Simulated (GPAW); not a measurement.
MgSe:

```
CELL_PARAMETERS angstrom
0.00000 2.96893 2.96893
2.96893 0.00000 2.96893
2.96893 2.96893 0.00000
ATOMIC_POSITIONS crystal
Se 0.75000 0.75000 0.75000
Mg 0.00000 0.00000 0.00000
```

The cell comes from a database or a generator and needn't be the stable form of this composition.

Base run:

- Program: GPAW 26.7.0
- Functional: TB-mBJ
- Potentials or basis: GPAW PAW data sets for LDA (gpaw-data 1.2.1)
- Cutoff: 800 eV
- Basis: pw
- k mesh: 8 × 8 × 8
- Occupations: fermi-dirac, width 0.05 eV
- Spin: no spin polarisation

Its results: band gap on the k mesh 4.03 eV, direct.

Problem. The run is repeated on the same cell with these changes: functional from TB-mBJ to r2SCAN; potentials or basis from GPAW PAW data sets for LDA (gpaw-data 1.2.1) to GPAW PAW data sets (gpaw-data 1.2.1). What comes out?

Solution. Band gap on the k mesh 3.36 eV, direct.

Caveats: a model potential gives levels but no total energy (some runs).

Wall-clock times with 2 atoms in the input: TB-mBJ single point, 65 s; r2SCAN band structure, 3.5 min. They ran on one thread of Intel Xeon Platinum 8488C (Sapphire Rapids). Each time covers all that its run computed. The hosts were shared with other jobs, which can slow a run.
